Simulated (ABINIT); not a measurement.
Runs of ABINIT 10.8.3 (patched build) on LuSb. It takes space group Fm-3m (No. 225, cubic). The conventional cell has a = 6.079 Å, b = 6.079 Å, c = 6.079 Å, α = 90.00°, β = 90.00°, γ = 90.00°. Around Lu (site symmetry m-3m) lie 6 Sb at 3.04 Å. Around Sb (site symmetry m-3m) lie 6 Lu at 3.04 Å. The cell is a database's computed one.

```csv
task,level,potentials or basis,k mesh,mesh quality,gap on the mesh (eV),pressure (GPa)
band structure,PBEsol,JTH PAW PBE v2.0,8 × 8 × 8,not flagged,none,-2.8
band structure,BP86,JTH PAW PBE v2.0,8 × 8 × 8,not flagged,none,0.3
band structure,AM05,JTH PAW PBE v2.0,8 × 8 × 8,not flagged,none,-2.8
band structure,LDA,JTH PAW LDA v2.0 sp,8 × 8 × 8,not flagged,none,-4.8
single point,PBE,JTH PAW PBE v2.0,5 × 5 × 5,not flagged,none,(a)
single point,PBEsol,JTH PAW PBE v2.0,5 × 5 × 5,not flagged,none,-2.8
single point,PBEsol,JTH PAW PBE v2.0,3 × 3 × 3,coarse,none,-2.8
band structure,revPBE,JTH PAW PBE v2.0,8 × 8 × 8,not flagged,none,1.6
```

Alike in all rows: no spin polarisation; cell as given; cutoff (eV) 626; smearing fermi-dirac 0.05 eV.

Q: Fill in the values left out.

A: (a) 0.2.

Caveats: some runs use coarse meshes; the PAW data sets were made with another functional, which shifts forces and pressure a little (some runs); spin-orbit coupling is left out, which moves the levels of the heavy elements (some runs); this set keeps more shells in the core, which shifts pressures and gaps (some runs).

A k mesh can miss the band edges, and the runs leave out spin-orbit coupling on Lu, Sb.

A gap of «none» marks a metal or a gap under the smearing width.

The runs don't all hold the same shells in valence.

Wall times with 2 atoms in the input: PBEsol single point (2 runs), 34 to 52 s each; PBE single point, 51 s; BP86 band structure, 4.4 min; LDA band structure, 4.6 min; AM05 band structure, 4.7 min; PBEsol band structure, 6.2 min; revPBE band structure, 6.5 min. They ran on one thread of Arm Neoverse V1. Launch command: `abinit run.abi > log 2>&1`. Each time covers all that its run computed. The hosts were shared with other jobs, which can slow a run.
